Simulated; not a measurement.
# Yb3In3AuGe2 (P-62m): the equilibrium volume

At what volume is Yb3In3AuGe2 (P-62m) free of pressure?

Computed with an electronic-structure code (DFT PBE, scalar-relativistic, plane waves, PAW, unless a step's input says otherwise).

14 further runs of the same task are left out: 6 that didn't finish, 8 set aside as unsound or not needed.

## (1) The starting structure

The structure is hexagonal, space group P-62m (No. 189). Conventional cell: a = 7.340 Å, b = 7.340 Å, c = 4.436 Å, α = 90.00°, β = 90.00°, γ = 120.00°. Yb (site symmetry m2m) is surrounded by 1 Au at 3.08 Å and 4 Ge at 3.12 Å and 6 In at 3.29 to 3.48 Å. In (site symmetry m2m) is surrounded by 2 Ge at 2.81 Å and 2 Au at 2.87 Å and 2 In at 3.16 Å. Ge (site symmetry -6) has 3 In at 2.81 Å and 6 Yb at 3.12 Å as nearest neighbours. Au (site symmetry -62m) is surrounded by 6 In at 2.87 Å and 3 Yb at 3.08 Å.

Structure file:

```cif
data_structure
_symmetry_space_group_name_H-M 'P 1'
_symmetry_Int_Tables_number 1
_cell_length_a 7.3396
_cell_length_b 7.3396
_cell_length_c 4.4357
_cell_angle_alpha 90.000
_cell_angle_beta 90.000
_cell_angle_gamma 120.000
_cell_volume 206.94
loop_
_atom_site_label
_atom_site_type_symbol
_atom_site_fract_x
_atom_site_fract_y
_atom_site_fract_z
_atom_site_occupancy
Yb1 Yb 0.41970 0.00000 0.50000 1
Yb2 Yb 0.58030 0.58030 0.50000 1
Yb3 Yb 0.00000 0.41970 0.50000 1
In1 In 0.75120 0.00000 0.00000 1
In2 In 0.24880 0.24880 0.00000 1
In3 In 0.00000 0.75120 0.00000 1
Ge1 Ge 0.33333 0.66667 0.00000 1
Ge2 Ge 0.66667 0.33333 0.00000 1
Au1 Au 0.00000 0.00000 0.50000 1
```

## (2) At the starting volume (PBE, 3×3×4 mesh)

File input.yaml:

```yaml
crystal:
  lattice:
    - [7.33960552, 0.0, 0.0]
    - [-3.66980276, 6.35628483, 0.0]
    - [0.0, 0.0, 4.43568789]
  atoms:
    - { symbol: Yb, position: [0.4197, 0.0, 0.5] }
    - { symbol: Yb, position: [0.5803, 0.5803, 0.5] }
    - { symbol: Yb, position: [0.0, 0.4197, 0.5] }
    - { symbol: In, position: [0.7512, 0.0, 0.0] }
    - { symbol: In, position: [0.2488, 0.2488, 0.0] }
    - { symbol: In, position: [0.0, 0.7512, 0.0] }
    - { symbol: Ge, position: [0.3333333333, 0.6666666667, 0.0] }
    - { symbol: Ge, position: [0.6666666667, 0.3333333333, 0.0] }
    - { symbol: Au, position: [0.0, 0.0, 0.5] }
basis:
  ecutwfc: 420
kpoints:
  mp_grid: { grid: [3, 3, 4] }
hamiltonian:
  xc: pbe
scf:
  occupations: { method: gaussian, width: 0.1 }
output:
  forces: true
  stress: true
  eigenvalues: true
```

Started as:

```console
$ dft run input.yaml --threads 8 --pin off --max-ram 14336MiB --backend cpu --events-out ev --progress --plain --runs-dir out
```

Output, shortened:

```text
Warning: RAYON_NUM_THREADS=8 ignored (pool sized by the plan → 8); use --threads N
[...]
Pseudopotentials: kind: paw
Pseudopotential: Yb, paw, valence charge 24, recommended cutoff 420 eV (normal), Yb.paw
Pseudopotential: In, paw, valence charge 13, recommended cutoff 420 eV (normal), In.paw
Pseudopotential: Ge, paw, valence charge 14, recommended cutoff 420 eV (normal), Ge.paw
Pseudopotential: Au, paw, valence charge 19, recommended cutoff 420 eV (normal), Au.paw
Functional definition: PBE
[...]
Crystal: 9 atoms, lattice volume = 206.936 Å³
Basis set: ecut = 420 eV, 4071 PW (Γ), exchange–correlation on 100×100×60 points (8 copies of the dense FFT grid, shifted against one another)
Bands: 95, of which v1, the nominal top of the filled ones, is band 79 counted from 1 (78 counted from 0)
Symmetry: 12 space group operations
Space group: P-62m (ITA 189), of the structure as read, at distance tolerance 5.9e-5 Å
k-points: 9 of 36 (time reversal used)
[...]
SCF iter   1: F=—  HF=-79923.140333 eV  |F-HF|=—  |Δ(HF+E_count)|=         —  Δρ=1.66e-2  dr2=5.42e-1  ethr=1.77e-3  ⟨swp⟩=6.2  Hψ=3718  notcnv=0  defer=10
[...]
SCF iter   9: F=-79923.073173 eV  HF=-79923.073173 eV  |F-HF|=6.74e-8  |Δ(HF+E_count)|=   1.69e-7  Δρ=5.29e-6  dr2=5.27e-8  ethr=3.57e-11  ⟨swp⟩=7.3  Hψ=4049  notcnv=0
[...]
SCF converged after 9 iterations
Free energy (F): -79923.073173 eV
[...]
E sigma→0 (E₀):  -79923.060093 eV
Entropy (-TS):   -0.026160 eV (-2.907 meV/atom)
Fermi energy:    13.469726 eV
[...]
--- Forces (eV/Å), atoms counted from 1 ---
  atom   1  Yb     0.02019610     0.00000000     0.00000000
  atom   2  Yb    -0.01009805    -0.01749033     0.00000000
  atom   3  Yb    -0.01009805     0.01749033     0.00000000
  atom   4  In    -0.09615144     0.00000000     0.00000000
  atom   5  In     0.04807572     0.08326959     0.00000000
  atom   6  In     0.04807572    -0.08326959     0.00000000
  atom   7  Ge    -0.00000000     0.00000000     0.00000000
  atom   8  Ge     0.00000000    -0.00000000     0.00000000
[...]
--- Stress (GPa, compression-positive) ---
        1.512137       0.000000       0.000000
        0.000000       1.512137       0.000000
        0.000000       0.000000       1.260015
  P = ⅓ Tr σ = 1.4281 GPa (14.281 kbar)
--- Band table (eV; the first three rows and the last of 9) ---
[...]
```

Wall time 5.1 s (8 threads of Arm Neoverse V1, shared host); peak memory 1 GiB.

This gives: volume 22.993 Å³/atom, pressure 1.43 GPa, metallic.

## (3) Relaxing cell and atoms

input.yaml: that of step 2 with these lines changed.

```diff
@@ -18,3 +18,3 @@
 kpoints:
-  mp_grid: { grid: [3, 3, 4] }
+  mp_grid: { grid: [6, 6, 8] }
 hamiltonian:
@@ -22,3 +22,3 @@
 scf:
-  occupations: { method: gaussian, width: 0.1 }
+  occupations: { method: gaussian, width: 0.05 }
 output:
@@ -27 +27,6 @@
   eigenvalues: true
+relax:
+  adjacent_minimum: "off"
+  f_tol: 0.005
+  max_steps: 80
+  cell: { stress_tol: 0.05 }
```

Started as:

```console
$ dft run input.yaml --threads 8 --pin off --max-ram 14336MiB --backend cpu --events-out ev --progress --plain --runs-dir out
```

Output:

```text
Warning: RAYON_NUM_THREADS=8 ignored (pool sized by the plan → 8); use --threads N
Engine: dft, aarch64-unknown-linux-gnu
[... 6 set-up lines as earlier in the session ...]
  parameter kappa = 0.804
  parameter beta = 0.06672455060314922
  exchange = pbe_x(kappa = kappa, mu = beta*pi^2/3)
  correlation = pbe_c(beta = beta)
Crystal: 9 atoms, lattice volume = 206.936 Å³
Basis set: ecut = 420 eV, 4071 PW (Γ), exchange–correlation on 100×100×60 points (8 copies of the dense FFT grid, shifted against one another)
Bands: 95, of which v1, the nominal top of the filled ones, is band 79 counted from 1 (78 counted from 0)
[... 2 set-up lines as earlier in the session ...]
k-points: 35 of 288 (time reversal used)
Non-local potential: Yb, projectors of the file, l = 0: 3, l = 1: 2, l = 2: 2, l = 3: 3
Non-local potential: In, projectors of the file, l = 0: 2, l = 1: 2, l = 2: 2, l = 3: 2
Non-local potential: Ge, projectors of the file, l = 0: 2, l = 1: 2, l = 2: 3, l = 3: 1
Non-local potential: Au, projectors of the file, l = 0: 3, l = 1: 2, l = 2: 2, l = 3: 1
PAW form: soft (Blöchl's): semilocal exchange-correlation on the pseudo side does not see the compensation charge
PAW one-centre angular grid: Yb, 590 points (default); XC on 64 Gauss nodes
PAW one-centre angular grid: In, 590 points (default); XC on 64 Gauss nodes
PAW one-centre angular grid: Ge, 590 points (default); XC on 64 Gauss nodes
PAW one-centre angular grid: Au, 590 points (default); XC on 64 Gauss nodes
Initial density: superposition of atomic densities (neutral atoms: chi_scale 0, normalization atom), corrected by the library's trained network
Initial wavefunctions: pseudopotential atomic-orbital guess
Functional: x = pbe(κ = 0.804, μ = 0.2195149727645171), c = pbe(β = 0.06672455060314922)
SCF iter   1: F=—  HF=-79923.178287 eV  |F-HF|=—  |Δ(HF+E_count)|=         —  Δρ=1.66e-2  dr2=5.49e-1  ethr=1.77e-3  ⟨swp⟩=6.1  Hψ=14409  notcnv=0  defer=73
preconditioner: auto → Kerker (q_TF=auto, 2.608 Å⁻¹)  [metal: Δε(μ)=0.022 eV  Ē_g=13.642 eV  σ=0.050 eV  W_gap=0.24  n_scr=56 (ndim 8)  ℏωp=31.0 eV  f_vac=0.000  D(μ)=3.59/eV (n_scr^D=26)]
SCF iter   2: F=—  HF=-79923.123783 eV  |F-HF|=—  |Δ(HF+E_count)|=   5.45e-2  Δρ=4.84e-3  dr2=6.14e-2  ethr=3.48e-4  ⟨swp⟩=2.6  Hψ=4136  notcnv=0  defer=305
SCF iter   3: F=—  HF=-79923.112294 eV  |F-HF|=—  |Δ(HF+E_count)|=   1.15e-2  Δρ=2.43e-3  dr2=2.05e-2  ethr=3.89e-5  ⟨swp⟩=2.0  Hψ=5683  notcnv=0  defer=319
SCF iter   4: F=—  HF=-79923.108469 eV  |F-HF|=—  |Δ(HF+E_count)|=   3.82e-3  Δρ=6.49e-4  dr2=1.44e-3  ethr=1.30e-5  ⟨swp⟩=2.0  Hψ=3987  notcnv=0  defer=319
SCF iter   5: F=—  HF=-79923.109113 eV  |F-HF|=—  |Δ(HF+E_count)|=   6.44e-4  Δρ=2.40e-4  dr2=1.58e-4  ethr=9.12e-7  ⟨swp⟩=2.0  Hψ=5633  notcnv=0  defer=319
SCF iter   6: F=—  HF=-79923.109004 eV  |F-HF|=—  |Δ(HF+E_count)|=   1.10e-4  Δρ=2.30e-4  dr2=1.28e-4  ethr=1.00e-7  ⟨swp⟩=2.7  Hψ=5912  notcnv=0  defer=319
SCF iter   7: F=—  HF=-79923.108993 eV  |F-HF|=—  |Δ(HF+E_count)|=   1.09e-5  Δρ=8.30e-5  dr2=2.05e-5  ethr=8.07e-8  ⟨swp⟩=1.0  Hψ=2992  notcnv=0  defer=319
SCF iter   8: F=—  HF=-79923.108919 eV  |F-HF|=—  |Δ(HF+E_count)|=   7.41e-5  Δρ=1.51e-5  dr2=1.02e-6  ethr=1.30e-8  ⟨swp⟩=2.0  Hψ=5749  notcnv=0  defer=319
SCF iter   9: F=—  HF=-79923.108917 eV  |F-HF|=—  |Δ(HF+E_count)|=   1.46e-6  Δρ=7.45e-6  dr2=1.36e-7  ethr=6.45e-10  ⟨swp⟩=2.1  Hψ=5723  notcnv=0  defer=319
SCF iter  10: F=—  HF=-79923.108917 eV  |F-HF|=—  |Δ(HF+E_count)|=   1.36e-8  Δρ=2.50e-6  dr2=1.95e-8  ethr=6.33e-11  ⟨swp⟩=11.7  Hψ=20040  notcnv=0
SCF iter  11: F=-79923.108917 eV  HF=-79923.108917 eV  |F-HF|=2.50e-9  |Δ(HF+E_count)|=   3.00e-8  Δρ=1.07e-6  dr2=2.54e-9  ethr=1.23e-11  ⟨swp⟩=5.0  Hψ=13940  notcnv=0
SCF 1 converged in 11 iterations: F = -79923.108917 eV  dr2 = 2.54e-9
relax step   1: F+E_penalty+E_count = -79923.10891720 eV  Δ(F+E_penalty+E_count) = +0.000e0 eV  max|allowed force component| = 5.842e-2 eV/Å  Δτ_max = 0.0000 Å  P = +1.492 GPa  Ω = 206.936 Å³  (11 SCF iters, dr2 threshold 1.00e-7 eV, accepted)
[... 15 lines left out ...]
relax step   2: F+E_penalty+E_count = -79923.12551932 eV  Δ(F+E_penalty+E_count) = -1.660e-2 eV  max|allowed force component| = 1.499e-1 eV/Å  Δτ_max = 0.0258 Å  P = -0.688 GPa  Ω = 214.644 Å³  energy of the carried Pulay correction = -2.342e-3 eV  (8 SCF iters, dr2 threshold 9.00e-7 eV, accepted)
[... 12 lines left out ...]
relax step   3: F+E_penalty+E_count = -79923.13590906 eV  Δ(F+E_penalty+E_count) = -1.039e-2 eV  max|allowed force component| = 4.159e-3 eV/Å  Δτ_max = 0.0171 Å  P = -0.048 GPa  Ω = 212.334 Å³  energy of the carried Pulay correction = -1.649e-3 eV  (7 SCF iters, dr2 threshold 9.00e-7 eV, accepted)
[... 11 lines left out ...]
relax step   4: F+E_penalty+E_count = -79923.13599857 eV  Δ(F+E_penalty+E_count) = -8.951e-5 eV  max|allowed force component| = 5.118e-4 eV/Å  Δτ_max = 0.0008 Å  P = +0.003 GPa  Ω = 212.146 Å³  energy of the carried Pulay correction = -1.593e-3 eV  (7 SCF iters, dr2 threshold 8.95e-9 eV, accepted)
[... 12 lines left out ...]
relax step   5: F+E_penalty+E_count = -79923.13758865 eV  Δ(F+E_penalty+E_count) = -1.590e-3 eV  max|allowed force component| = 4.982e-4 eV/Å  Δτ_max = 0.0000 Å  P = +0.004 GPa  Ω = 212.146 Å³  stress off target by 4.78e-3 GPa  SCF on the basis re-selected at this cell (its energy is not comparable with the rows above)  (8 SCF iters)
basis re-selected at this cell: Δ(F+E_penalty+E_count) = -1.590e-3 eV, ΔP = +0.001 GPa vs the last step (what re-selecting the basis moved, of the pressure what is left beyond the Pulay correction that the steps carried, after the strain that the cell walked since its last selection, with what the two solves' SCF thresholds leave and, on support functions, any second-order correction that the steps lacked; it is no measure of the basis error at this ecutwfc). This SCF's stress stands 4.78e-3 GPa from its target on what of the cell is left free (relax.cell.stress_tol is 5.00e-2 GPa) and its largest allowed force component is 4.98e-4 eV/Å (relax.f_tol is 5.00e-3 eV/Å): within both
SCF converged after 8 iterations
Free energy (F): -79923.137589 eV
Harris-Foulkes:  -79923.137589 eV  (|F-HF|=2.91e-11)
Internal energy: -79923.132990 eV  (E = F + TS)
E sigma→0 (E₀):  -79923.135289 eV
Entropy (-TS):   -0.004599 eV (-0.511 meV/atom)
Fermi energy:    13.106177 eV
--- Per-component energies (eV) ---
  E_band       = -316.812648
  E_kinetic    = 2625.716577
  E_local      = -27321.985651  (includes V_loc(G=0)·N_el)
  E_nonlocal   = 3648.704999
  E_hartree    = 11792.768616
  E_xc         = -1521.664094
  E_vxc        = -1321.448040  (∫ρ·V_xc dr)
  E_paw        = -48264.303671  (= ΣΔE_a)
  E_vpaw       = -1533.340597  (= ΣTr[D̂ρ^β])
  E_aug_tail   = 0.002145  (compensation charges beyond the density's cutoff)
  E_ewald      = -20882.371911
  E_smearing   = -0.004599  (= −TS)
  E_closure    = 0.000000  (closes the sum)
  Σ components = -79923.137589   (vs F -79923.137589, Δ=0.00e0)
--- Forces (eV/Å), atoms counted from 1 ---
  atom   1  Yb     0.00049815    -0.00000000    -0.00000000
  atom   2  Yb    -0.00024908    -0.00043141    -0.00000000
  atom   3  Yb    -0.00024908     0.00043141     0.00000000
  atom   4  In     0.00025938    -0.00000000     0.00000000
  atom   5  In    -0.00012969    -0.00022463     0.00000000
  atom   6  In    -0.00012969     0.00022463     0.00000000
  atom   7  Ge    -0.00000000     0.00000000     0.00000000
  atom   8  Ge     0.00000000    -0.00000000    -0.00000000
  atom   9  Au    -0.00000000     0.00000000    -0.00000000
  max |Σ_I F_I| component: 6.70e-17 eV/Å
--- Stress (GPa, compression-positive) ---
        0.004779      -0.000000       0.000000
        0.000000       0.004779       0.000000
        0.000000       0.000000       0.003709
  P = ⅓ Tr σ = 0.0044 GPa (0.044 kbar)
--- Band table (eV; the first three rows and the last of 35) ---
  k-point 0: bands = ["-93.2602", "-44.7138", "-44.6436", "-44.6436", "-38.3767", "-38.3721", "-38.3721", "-11.1632", "-11.1632", "-11.1580", "-11.1580", "-11.1182", "-11.1182", "-11.0836", "-11.0836", "-11.0743", "-11.0587", "-10.7959", "-10.7959", "-10.7933", "-10.7915", "-10.7379", "-10.7335", "-10.7335", "-10.6571", "-10.6571", "-1.7364", "-1.7137", "-1.7137", "-1.6458", "-1.6207", "-1.5866", "-1.5866", "-1.5603", "-1.5603", "-1.5204", "-1.5204", "-1.5203", "-1.5115", "-1.4846", "-1.4846", "2.9492", "5.0827", "5.6977", "7.0728", "7.0728", "8.0598", "8.0598", "8.1434", "8.3503", "8.3503", "9.1310", "9.1310", "11.8198", "11.8375", "12.5609", "12.6213", "12.6213", "12.6704", "12.7446", "12.7473", "12.7473", "12.7477", "12.7477", "12.7505", "12.7673", "12.7673", "12.8031", "12.8031", "12.8104", "12.8104", "12.8122", "12.8184", "12.8184", "12.8438", "12.9694", "12.9776", "13.4699", "13.4699", "14.0243", "14.3465", "14.3465", "14.3708", "14.9437", "14.9437", "15.7919", "16.4203", "16.5181", "16.5181", "17.3035", "17.3723", "17.3723", "17.4803", "17.5504", "17.5504"]
[... 3 lines left out ...]
--- Relaxed structure (4 steps of the walk, 4 accepted, 1 SCFs on fresh bases) ---
  F+E_penalty+E_count = -79923.13758865 eV   max|allowed force component| = 4.982e-4 eV/Å   (the final SCF, on the basis selected at the relaxed cell)
  cell:  # Å, volume = 212.1464 Å³
    - [7.431273733141285, 0.0, 0.0]
    - [-3.7156368665706423, 6.4356718353763736, 0.0]
    - [0.0, 0.0, 4.435866735131129]
  atoms:
    - { symbol: Yb, position: [0.41732877333975726, -1.8952408716289604e-21, 0.5000000000000001] }
    - { symbol: Yb, position: [0.582671226660243, 0.582671226660243, 0.5000000000000001] }
    - { symbol: Yb, position: [-2.7755575615628914e-17, 0.4173287733397572, 0.5000000000000001] }
    - { symbol: In, position: [0.7500778460423425, -1.8952408716289604e-21, 0.0] }
    - { symbol: In, position: [0.2499221539576576, 0.24992215395765757, 0.0] }
    - { symbol: In, position: [-5.551115123125783e-17, 0.7500778460423424, 0.0] }
    - { symbol: Ge, position: [0.3333333333333333, 0.6666666666666667, 0.0] }
    - { symbol: Ge, position: [0.6666666666666669, 0.3333333333333333, 0.0] }
    - { symbol: Au, position: [-1.347157498372005e-19, -1.895240871629021e-21, 0.5000000000000001] }
```

It took 79 s on 8 threads of Arm Neoverse V1, shared host; peak memory 1.4 GiB.

Step by step:

| step | energy from step 1 (meV/atom) | largest force component (eV/Å) | pressure (GPa) | volume (Å³/atom) |
| --- | --- | --- | --- | --- |
| 1 | 0.0 | 0.058 | 1.49 | 22.993 |
| 2 | -1.8 | 0.150 | -0.69 | 23.849 |
| 3 | -3.0 | 0.004 | -0.05 | 23.593 |
| 4 | -3.0 | 0.001 | 0.00 | 23.572 |
| 5 | -3.2 | 0.000 | 0.00 | 23.572 |

Step 1 is the start. Step 5 repeats the geometry before it on a plane-wave basis chosen anew for the final cell, which shifts the energy by -0.2 meV/atom.

This gives: volume 23.572 Å³/atom, pressure 0.00 GPa, metallic.

## (4) The cell, before and after

How the cell compares, before and after:

| cell as typed | before | after | change |
| --- | --- | --- | --- |
| a (Å) | 7.340 | 7.431 | +1.2 % |
| b (Å) | 7.340 | 7.431 | +1.2 % |
| c (Å) | 4.436 | 4.436 | 0 % |
| volume (Å³/atom) | 22.993 | 23.572 | +2.5 % |
| shortest distance (Å) | 2.809 | 2.838 | +1.1 % |
| space group | P-62m | P-62m | same |

## (5) What came out

```
         quantity                                                                       value
           volume                                                              23.572 Å³/atom
         pressure                                                                    0.00 GPa
conventional cell  a = 7.431 Å, b = 7.431 Å, c = 4.436 Å, α = 90.00°, β = 90.00°, γ = 120.00°
  gap on the mesh                                                                none (metal)
```

What this shows: From the first run shown, the volume went from 22.99 to 23.57 Å³/atom (+2.5 %) in 2 runs, where the pressure is zero within 0.01 GPa. Spin–orbit coupling is left out, though the cell holds Au; in elements this heavy it can shift levels and gaps by tenths of an eV. Spin polarisation wasn't allowed in this run. No U acts on the 4f shell, so its levels can lie too near the Fermi level.
